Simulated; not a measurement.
Barrier of one jump, Nb in ZrB2

Computed with DFT PBE, scalar-relativistic, plane waves, PAW. (420 eV cutoff, 4×4×3 k-mesh, Gaussian smearing of 0.10 eV, no spin polarisation)

Host crystal, relaxed:

```
Zr B
1.0
     3.17098    0.00000    0.00000
    -1.58549    2.74615    0.00000
     0.00000    0.00000    3.54223
Zr B
1 2
Direct
  0.00000 0.00000 0.00000
  0.33333 0.66667 0.50000
  0.66667 0.33333 0.50000
```

In a supercell of 24 host sites, Nb trades places with a neighbouring Zr vacancy, moving 3.17 Å between the relaxed ends. Climbing-image nudged elastic band at fixed cell with images 0 (start) to 6 (end), the path measured over all atoms, converged to 0.05 eV/Å; the order of the saddle wasn't checked, and the small cell leaves errors of about a tenth of an eV.

Supercell rows in host cell vectors: 0 -2 0; 2 2 0; 0 0 2. Nb was set at (0.000, 0.000, 0.000) of the host cell.

At the relaxed start Nb has 8 B at 2.52 Å, 4 B at 2.54 Å.

(1) How high is the barrier, and where does the atom pass?

Answers

(1) 6.47 eV at image 3, where Nb has 4 B at 2.20 Å, 2 Zr at 2.89 Å.

Cost: 1 run of about 20 core-minutes, on Intel Xeon Platinum 8488C (Sapphire Rapids) (shared hosts).